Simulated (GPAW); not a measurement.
Input of a GPAW 26.7.0 run:

The input run.py:

```python
import numpy as np
from ase import Atoms
from ase.dft.bandgap import bandgap
from ase.io import write
from gpaw import GPAW, PW
from gpaw.response.df import DielectricFunction

atoms = Atoms(['Ga', 'Ga', 'P', 'P'],
              cell=[[3.867161473, 0.0, 0.0],
                    [-1.9335807365, 3.3490600762, 0.0],
                    [0.0, 0.0, 6.3748739041]],
              scaled_positions=[[0.3333333333, 0.6666666667, 0.00005449],
                                [0.6666666667, 0.3333333333, 0.50005449],
                                [0.3333333333, 0.6666666667, 0.37394551],
                                [0.6666666667, 0.3333333333, 0.87394551]],
              pbc=True)

calc = GPAW(mode=PW(500),
            xc='PBE',
            kpts={'size': (7, 7, 4), 'gamma': True},
            occupations={'name': 'fermi-dirac', 'width': 0.001},
            nbands=18,
            convergence={'density': 1e-06},
            maxiter=150,
            txt='gpaw.txt')
atoms.calc = calc
energy = atoms.get_potential_energy()
calc.write('gs.gpw')
write('result.traj', atoms)
print(f'Energy: {energy:.6f} eV')
print('Fermi level:', round(calc.get_fermi_level(), 4), 'eV')
print(f'Gap: {bandgap(calc)[0]:.4f} eV, direct: {bandgap(calc, direct=True)[0]:.4f} eV')

for size in [(14, 14, 8)]:
    name = 'x'.join(str(n) for n in size)
    dense = calc.fixed_density(kpts={'size': size, 'gamma': True},
                               nbands=54, convergence={'bands': 48, 'eigenstates': 1e-7},
                               update_fermi_level=True, txt=f'dense-{name}.txt')
    dense.write(f'{name}.gpw', mode='all')
    df = DielectricFunction(f'{name}.gpw', frequencies=np.array([0.0]), hilbert=False, eta=0.001,
                            ecut=80, nbands=48, intraband=False, txt=f'df-{name}.txt')
    for xc in ['RPA']:
        for direction in ['x', 'y', 'z', [0, 1, 1], [1, 0, 1], [1, 1, 0]]:
            e0, e = df.get_macroscopic_dielectric_constant(xc=xc, direction=direction)
            print(f'{name} {xc} {direction}: {e0:.4f} without, {e:.4f} with local fields')
```

Potentials or basis: GPAW PAW data sets (gpaw-data 1.2.1), pw.

Run with:

```sh
$ OMP_NUM_THREADS=1 python run.py
```

(1) Estimate the electronic dielectric tensor (diagonal).

(2) Estimate the band gap on the k mesh.

## Answers

(1) 9.15, 9.15, 9.50.

(2) 1.36 eV, direct.

Caveat: the long-wavelength limit can be off by a per cent or two.

Timing: the GPAW run behind this (4 atoms in its input) took 6.7 min (wall time) on one thread of Arm Neoverse V1. The host was shared, so the time is rough.
